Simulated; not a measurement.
Input and command of a calculation (plane waves; scalar-relativistic PAW potentials unless the input names others):

```yaml
crystal:
  lattice:
    - [0.0, 1.939100423, 1.939100423]
    - [1.939100423, 0.0, 1.939100423]
    - [1.939100423, 1.939100423, 0.0]
  atoms:
    - { symbol: Mo, position: [0.0, 0.0, 0.0] }
basis:
  ecutwfc: 420
kpoints:
  mp_grid: { grid: [18, 18, 18] }
hamiltonian:
  xc: pbe
  hubbard: { sites: [{ species: Mo, l: d, u_eff: 20.0 }] }
scf:
  occupations: { method: gaussian, width: 0.1 }
  max_iter: 60
output:
  forces: true
  eigenvalues: true
  stress: true
```

```bash
dft run input.yaml --threads 1 --pin off --max-ram 2560MiB --backend cpu --events-out ev --progress --plain --runs-dir out
```

Abridged log:
```
Basis set: ecut = 420 eV, 283 PW (Γ), exchange–correlation on 40×40×40 points (8 copies of the dense FFT grid, shifted against one another)
Bands: 11, of which v1, the nominal top of the filled ones, is band 7 counted from 1 (6 counted from 0)
Symmetry: 48 space group operations
k-points: 195 of 5832
SCF iter   1: F=—  HF=-4930.958880 eV  |F-HF|=—  |Δ(HF+E_count)|=         —  Δρ=9.73e-2  dr2=1.31e0  ethr=3.10e-3  ⟨swp⟩=5.0  Hψ=12003  notcnv=0
SCF iter   2: F=—  HF=-4930.870215 eV  |F-HF|=—  |Δ(HF+E_count)|=   8.87e-2  Δρ=3.69e-2  dr2=6.29e-2  ethr=3.10e-3  ⟨swp⟩=2.4  Hψ=5606  notcnv=0  defer=24
SCF iter   3: F=—  HF=-4931.424029 eV  |F-HF|=—  |Δ(HF+E_count)|=   5.54e-1  Δρ=3.10e-2  dr2=4.42e-2  ethr=4.49e-4  ⟨swp⟩=1.2  Hψ=2528  notcnv=0  defer=24
SCF iter   4: F=—  HF=-4932.452506 eV  |F-HF|=—  |Δ(HF+E_count)|=    1.03e0  Δρ=4.88e-2  dr2=1.93e-1  ethr=3.16e-4  ⟨swp⟩=1.3  Hψ=3685  notcnv=0  defer=22  recentre
SCF iter   5: F=—  HF=-4931.095549 eV  |F-HF|=—  |Δ(HF+E_count)|=    1.36e0  Δρ=4.01e-2  dr2=2.20e-1  ethr=3.16e-4  ⟨swp⟩=2.5  Hψ=5285  notcnv=0  defer=15
SCF iter   6: F=—  HF=-4930.524466 eV  |F-HF|=—  |Δ(HF+E_count)|=   5.71e-1  Δρ=3.80e-2  dr2=2.31e-1  ethr=3.16e-4  ⟨swp⟩=1.2  Hψ=3515  notcnv=0  defer=15
SCF iter   7: F=—  HF=-4930.507967 eV  |F-HF|=—  |Δ(HF+E_count)|=   1.65e-2  Δρ=3.44e-2  dr2=1.92e-1  ethr=3.16e-4  ⟨swp⟩=1.0  Hψ=3297  notcnv=0  defer=13
SCF iter   8: F=—  HF=-4930.505019 eV  |F-HF|=—  |Δ(HF+E_count)|=   2.95e-3  Δρ=1.77e-2  dr2=1.36e-2  ethr=3.16e-4  ⟨swp⟩=2.0  Hψ=4058  notcnv=0  defer=13
   ...
SCF iter  16: F=—  HF=-4930.381771 eV  |F-HF|=—  |Δ(HF+E_count)|=   1.21e-6  Δρ=2.92e-5  dr2=2.22e-8  ethr=7.14e-10  ⟨swp⟩=3.7  Hψ=7541  notcnv=0
SCF iter  17: F=-4930.381771 eV  HF=-4930.381771 eV  |F-HF|=7.62e-9  |Δ(HF+E_count)|=   3.20e-8  Δρ=7.19e-6  dr2=1.32e-9  ethr=1.59e-10  ⟨swp⟩=3.0  Hψ=5673  notcnv=0
SCF 1 converged in 17 iterations: F = -4930.381771 eV  dr2 = 1.32e-9
Following the negative reading down, search 1: the free energy F (with its fill's electron-count term) along its direction. At the converged state itself: F - F(close) = +4.820e-11 eV
  point 1 (+, 4.0e-4 eV away): F - F(close) = -2.210e-3 eV
  point 2 (+, 1.6e-3 eV away): F - F(close) = -8.822e-3 eV
  point 3 (+, 6.4e-3 eV away): F - F(close) = -3.385e-2 eV
  point 4 (+, 2.6e-2 eV away): F - F(close) = -1.155e-1 eV
  point 5 (+, 1.0e-1 eV away): F - F(close) = -3.773e-1 eV
  point 6 (+, 4.1e-1 eV away): F - F(close) = -8.779e-1 eV
  point 7 (+, 1.6e0 eV away): F - F(close) = -1.996e0 eV
  point 8 (+, 6.6e0 eV away): F - F(close) = -7.076e0 eV
  point 9 (+, 2.6e1 eV away): F - F(close) = -7.706e0 eV
  point 10 (-, 1.6e0 eV away): F - F(close) = -4.975e0 eV
  point 11 (-, 6.6e0 eV away): F - F(close) = -6.168e0 eV
  point 12 (-, 2.6e1 eV away): F - F(close) = -6.319e0 eV
Initial density: handed on by an earlier stage of this run
Initial wavefunctions: those handed on with the density
SCF iter   1: F=—  HF=-4940.310879 eV  |F-HF|=—  |Δ(HF+E_count)|=         —  Δρ=1.34e-1  dr2=2.23e0  ethr=3.10e-3  ⟨swp⟩=5.0  Hψ=12179  notcnv=0
SCF iter   2: F=—  HF=-4939.328561 eV  |F-HF|=—  |Δ(HF+E_count)|=   9.82e-1  Δρ=3.94e-2  dr2=1.47e-1  ethr=3.10e-3  ⟨swp⟩=2.6  Hψ=5808  notcnv=0  defer=21
SCF iter   3: F=—  HF=-4939.315562 eV  |F-HF|=—  |Δ(HF+E_count)|=   1.30e-2  Δρ=9.62e-3  dr2=3.68e-3  ethr=1.05e-3  ⟨swp⟩=2.0  Hψ=4257  notcnv=0  defer=21
SCF iter   4: F=—  HF=-4939.320276 eV  |F-HF|=—  |Δ(HF+E_count)|=   4.71e-3  Δρ=5.95e-4  dr2=1.37e-5  ethr=2.63e-5  ⟨swp⟩=2.0  Hψ=3620  notcnv=0  defer=21
SCF iter   5: F=—  HF=-4939.320327 eV  |F-HF|=—  |Δ(HF+E_count)|=   5.09e-5  Δρ=1.05e-4  dr2=8.59e-7  ethr=9.75e-8  ⟨swp⟩=2.3  Hψ=3421  notcnv=0  defer=21
SCF iter   6: F=-4939.320327 eV  HF=-4939.320327 eV  |F-HF|=8.54e-10  |Δ(HF+E_count)|=   4.29e-7  Δρ=7.27e-6  dr2=5.00e-9  ethr=7.14e-10  ⟨swp⟩=6.5  Hψ=10941  notcnv=0
SCF 2 converged in 6 iterations: F = -4939.320327 eV  dr2 = 5.00e-9
The result is that of the SCF that stage 1 started: 8.9 eV lower in free energy than the state whose close was followed first; 17 iterations were spent on what was left
SCF converged after 6 iterations
Free energy (F): -4939.320327 eV
Harris-Foulkes:  -4939.320327 eV  (|F-HF|=8.54e-10)
Internal energy: -4939.317992 eV  (E = F + TS)
E sigma→0 (E₀):  -4939.319160 eV
Entropy (-TS):   -0.002335 eV (-2.335 meV/atom)
Fermi energy:    20.487023 eV
--- Forces (eV/Å), atoms counted from 1 ---
  atom   1  Mo     0.00000000     0.00000000     0.00000000
--- Stress (GPa, compression-positive) ---
      166.574481       0.000000       0.000000
        0.000000     166.574481       0.000000
        0.000000       0.000000     166.574481
  P = ⅓ Tr σ = 166.5745 GPa (1665.745 kbar)
Occupation matrices written to <dir>
```

Task: Find the fault.

Result: The fault is an enormous or negative U (hamiltonian.hubbard: not typed → {"sites": [{"species": "Mo", "l": "d", "u_eff": 20.0}]}, the first being the value of the sound run). Setting it back cures it. The run converged all the same, with an energy at zero smearing 16.2 eV/atom above the reference's (the Hamiltonian itself differs), pressure 166.57 GPa, largest force 0.000 eV/Å, no gap on the mesh, so convergence alone doesn't show that an input is right. A reference run from the same start on usual settings converged with pressure 27.21 GPa, largest force 0.000 eV/Å, no gap on the mesh.

Time: 11 s on 1 thread of Intel(R) Xeon(R) Platinum 8488C (Sapphire Rapids), with other jobs on the host, peak memory 0.36 GiB.